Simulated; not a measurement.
**ZnPt3: distorted cells**

Level of theory: DFT PBE, scalar-relativistic, plane waves, PAW.

Cutoff 420 eV; k points 10×10×10 on the computed 4-atom cell (Γ-centred); Gaussian smearing, width 0.10 eV; no spin polarisation.

Reference cell:

```xyz
4
Lattice="3.8930 0.0000 0.0000 0.0000 3.8930 0.0000 0.0000 0.0000 3.8930" Properties=species:S:1:pos:R:3 pbc="T T T"
Zn    0.0000    0.0000    0.0000
Pt    0.0000    1.9465    1.9465
Pt    1.9465    0.0000    1.9465
Pt    1.9465    1.9465    0.0000
```

Each variant moves atoms of this cell by the vectors given, if any (Å), and then applies a symmetric strain (tensor components, Cartesian axes). The reference cell isn't relaxed at this level. Energies are per atom at zero smearing, counted from the lowest variant. Pressure is positive in compression.

1. strain (xx yy zz yz xz xy, %) -1.26 4.74 -1.26 0.00 0.00 0.00; moves: Pt2 (0.000, -0.141, 0.000); Pt4 (0.000, 0.141, 0.000)
2. strain (xx yy zz yz xz xy, %) 4.91 -0.29 -6.69 0.00 0.80 0.00; moves: Zn1 (0.177, 0.000, 0.032); Pt2 (0.222, 0.000, -0.214); Pt3 (-0.290, 0.000, 0.019); Pt4 (-0.109, 0.000, 0.163)
3. strain (xx yy zz yz xz xy, %) -5.91 3.09 3.09 0.00 0.00 0.00; moves: Pt3 (-0.141, 0.000, 0.000); Pt4 (0.141, 0.000, 0.000)

(1) Order the variants by energy, lowest first.

(2) Order them by pressure, highest first.

Spin–orbit coupling is left out, which can shift energies with elements as heavy as these.

Results:

(1) 1 (0.0 meV/atom), 3 (21.2 meV/atom), 2 (881.1 meV/atom).

(2) 2 (50.53 GPa), 3 (8.92 GPa), 1 (3.68 GPa).

Cost: 3 timed runs behind this (PBE single point; inputs of 4 atoms) took 16 to 43 s of wall time each, on one thread (processor not recorded). Launch command: `dft run input.yaml --threads 1 --pin off --max-ram 1331MiB --backend cpu --events-out ev --progress --plain --runs-dir out`. The program was a development build.
